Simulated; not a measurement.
Settings compared: HfRh3

Input:

```yaml
crystal:
  lattice:
    - [3.885474, 0.0, 0.0]
    - [0.0, 3.885474, 0.0]
    - [0.0, 0.0, 3.885474]
  atoms:
    - { symbol: Rh, position: [0.0, 0.5, 0.5] }
    - { symbol: Rh, position: [0.5, 0.0, 0.5] }
    - { symbol: Rh, position: [0.5, 0.5, 0.0] }
    - { symbol: Hf, position: [0.0, 0.0, 0.0] }
  symmetry: { tolerance: 0.0003 }
kpoints:
  mp_grid: { grid: [5, 5, 5], shift: [0, 0, 0] }
magnetization:
  spin_polarized: false
scf:
  occupations: { method: fermi_dirac }
hamiltonian:
  pseudopotentials: { kind: paw }
  xc: r2scan
basis:
  ecutwfc: 500
output:
  forces: true
  stress: true
  eigenvalues: true
  write_density: true
  write_potential: true
  elf: true
  volumetric_format: npy
relax:
  max_steps: 40
  cell: {}
```

Launch command:

```bash
dft run input.yaml --threads 1 --pin off --max-ram 2560MiB --backend cpu --events-out ev --progress --plain --runs-dir out
```

Origin of the cell: a database entry, scaled a little.

The smearing width isn't typed, so it takes its default of 0.1 eV.

Output of this run (shortened):

```
Pseudopotentials: kind: paw
Pseudopotential: Rh, paw, valence charge 17, recommended cutoff 500 eV (meta_gga), Rh.paw
Pseudopotential: Hf, paw, valence charge 26, recommended cutoff 500 eV (meta_gga), Hf.paw
Functional definition: r2SCAN
  exchange = r2scan_x(k0 = k0, k1 = k1, a1 = a1)
  correlation = r2scan_c
Crystal: 4 atoms, lattice volume = 58.659 Å³
Basis set: ecut = 500 eV, 1503 PW (Γ), exchange–correlation on 120×120×120 points (64 copies of the dense FFT grid, shifted against one another)
Bands: 47, of which v1, the nominal top of the filled ones, is band 39 counted from 1 (38 counted from 0)
Symmetry: 48 space group operations
Space group: Pm-3m (ITA 221), of the structure as read, at distance tolerance 1.2e-3 Å
[… 7 lines left out …]
Initial density: superposition of atomic densities (neutral atoms: chi_scale 0, normalization atom), corrected by the library's trained network
Functional: x = r2scan, c = r2scan; τ floored in thin density (d = 2e-4 eV/Å³)
SCF iter   1: F=—  HF=-34981.995742 eV  Δρ=1.44e-2  dr2=3.07e-2  dr2_τ=6.71e-2  defer=1
SCF iter   2: F=—  HF=-34982.043639 eV  Δρ=8.27e-3  dr2=2.37e-2  dr2_τ=1.38e-3  defer=20
SCF iter   3: F=—  HF=-34982.040718 eV  Δρ=5.00e-3  dr2=6.45e-3  dr2_τ=5.99e-4  defer=20
SCF iter   4: F=—  HF=-34982.040655 eV  Δρ=6.93e-4  dr2=2.18e-4  dr2_τ=3.76e-5  defer=20
SCF iter   5: F=—  HF=-34982.040703 eV  Δρ=3.40e-4  dr2=1.08e-4  dr2_τ=7.59e-6  defer=20
SCF iter   6: F=—  HF=-34982.040687 eV  Δρ=1.16e-4  dr2=1.37e-5  dr2_τ=4.52e-7  defer=20
SCF iter   7: F=—  HF=-34982.040692 eV  Δρ=2.44e-5  dr2=3.45e-7  dr2_τ=2.22e-8  defer=20
SCF iter   8: F=-34982.040692 eV  HF=-34982.040692 eV  Δρ=8.50e-6  dr2=4.24e-8  dr2_τ=1.07e-9
relax step   1: F+E_penalty+E_count = -34982.040692 eV  Δ(F+E_penalty+E_count) = +0.000e0 eV  max|allowed force component| = 0.0 eV/Å  Δτ_max = 0.0000 Å  P = +6.032 GPa  Ω = 58.659 Å³  (8 SCF […]
relax step   2: F+E_penalty+E_count = -34982.021402 eV  Δ(F+E_penalty+E_count) = +1.929e-2 eV  max|allowed force component| = 0.0 eV/Å  Δτ_max = 0.0000 Å  P = -7.096 GPa  Ω = 62.028 Å³  energ […]
relax step   3: F+E_penalty+E_count = -34982.066319 eV  Δ(F+E_penalty+E_count) = -2.563e-2 eV  max|allowed force component| = 0.0 eV/Å  Δτ_max = 0.0000 Å  P = -0.342 GPa  Ω = 60.160 Å³  energ […]
relax step   4: F+E_penalty+E_count = -34982.066429 eV  Δ(F+E_penalty+E_count) = -1.093e-4 eV  max|allowed force component| = 0.0 eV/Å  Δτ_max = 0.0000 Å  P = -0.016 GPa  Ω = 60.078 Å³  energ […]
relax step   5: F+E_penalty+E_count = -34982.066766 eV  Δ(F+E_penalty+E_count) = -3.376e-4 eV  max|allowed force component| = 0.0 eV/Å  Δτ_max = 0.0000 Å  P = -0.008 GPa  Ω = 60.078 Å³  stress off target by 7.72e-3 GPa […]
SCF 5 converged in 8 iterations: F = -34982.066766 eV  dr2 = 2.43e-11
basis re-selected at this cell: Δ(F+E_penalty+E_count) = -3.376e-4 eV, ΔP = +0.008 GPa vs the last step (what re-selecting the basis moved, of the pressure what is left beyond the Pulay corre […]
SCF converged after 8 iterations
Free energy (F): -34982.066766 eV
Harris-Foulkes:  -34982.066766 eV  (|F-HF|=2.91e-11)
Internal energy: -34981.960148 eV  (E = F + TS)
E sigma→0 (E₀):  -34982.013457 eV
Entropy (-TS):   -0.106618 eV (-26.655 meV/atom)
Fermi energy:    22.261970 eV
--- Per-component energies (eV) ---
  E_band       = -187.314263
  E_kinetic    = 2147.761142
  E_local      = -9413.646373  (includes V_loc(G=0)·N_el)
  E_nonlocal   = -181.816833
  E_hartree    = 3913.785055
  E_xc         = -936.361100
  E_vxc        = -1240.166721  (∫ρ·V_xc dr)
  E_paw        = -17766.133108  (= ΣΔE_a)
  E_vpaw       = 594.049979  (= ΣTr[D̂ρ^β])
  E_aug_tail   = 0.001863  (compensation charges beyond the density's cutoff)
  E_vtau       = 78.932671  (kinetic-family band-sum trace: ∫τ·v_τ [+ j·A + Jᵃ·Aᵃ] dr)
  E_ewald      = -12744.762439
  E_core_change = -0.788356  (= ΣΔE_core)
  E_smearing   = -0.106618  (= −TS)
  Σ components = -34982.066766   (vs F -34982.066766, Δ=0.00e0)
--- Forces (eV/Å), atoms counted from 1 ---
  atom   1  Rh     0.000000     0.000000    -0.000000
  atom   2  Rh    -0.000000    -0.000000    -0.000000
  atom   3  Rh     0.000000     0.000000    -0.000000
  atom   4  Hf     0.000000     0.000000     0.000000
  max |Σ_I F_I| component: 0.0 eV/Å
--- Stress (GPa, compression-positive) ---
       -0.007717      -0.000000      -0.000000
       -0.000000      -0.007717       0.000000
       -0.000000       0.000000      -0.007717
  P = ⅓ Tr σ = -0.0077 GPa (-0.077 kbar)
--- Relaxed structure (4 steps of the walk, 3 accepted, 1 SCFs on fresh bases) ---
  F+E_penalty+E_count = -34982.066766 eV   max|allowed force component| = 0.0 eV/Å   (the final SCF, on the basis selected at the relaxed cell)
  cell:  # Å, volume = 60.0777 Å³
    - [3.916556, 0.0, 0.0]
    - [0.0, 3.916556, 0.0]
    - [0.0, 0.0, 3.916556]
  atoms:
    - { symbol: Rh, position: [0.0, 0.500000, 0.500000] }
    - { symbol: Rh, position: [0.500000, 0.0, 0.500000] }
    - { symbol: Rh, position: [0.500000, 0.500000, 0.0] }
    - { symbol: Hf, position: [0.0, 0.0, 0.0] }
```

The same input was run again with these changes:

1. `scf.occupations.method` fermi_dirac → tetrahedron_uncorrected; `scf.lower_state_search` default → light
2. `scf.initial_density.chi_scale` default → 0.0; `basis.ecutrho_ratio` default → 12
3. `hamiltonian.dispersion` default → d4; `kpoints.mp_grid.grid` [5, 5, 5] → [2, 2, 2]
4. `scf.n_extra_bands` default → 1; `hamiltonian.xc` r2scan → revpbe; `kpoints.mp_grid.shift` [0, 0, 0] → [0.5, 0.5, 0.5]

```
 run        end  SCF iterations  volume (Å³/atom)  max force component (eV/Å)  moment (μB)  ΔE(σ→0) (meV/atom)
base  converged              42             15.02                       0.000            –                   0
   1  converged              43             15.06                       0.000            –               43.72
   2  converged              41             15.02                       0.000            –                0.01
   3  converged              32             14.79                       0.000            –                   –
   4  converged              47             15.60                       0.000            –                   –
```

Energies are compared only where functional, datasets, charge and starting cell are the same.

Not properties of the system: run 3 (too coarse or loose: `kpoints.mp_grid.grid` = [2, 2, 2]).

Caveats of the base run: no moments, though an odd count or open d shells may carry them; no spin-orbit coupling, though heavy elements are present; the k mesh is coarse if the cell is a metal; the relaxation held the start's symmetry, so the end may be a saddle point.

Run 1: forces and stress under tetrahedra may miss the slope of the energy.
Run 4: forces of this functional can be a tenth off on datasets made under PBE.

The base run ran for 29 s on 1 thread of Intel(R) Xeon(R) Platinum 8259CL CPU @ 2.50GHz (Skylake/Cascade Lake) (shared host), peak memory 0.59 GiB, from the program's own first density.
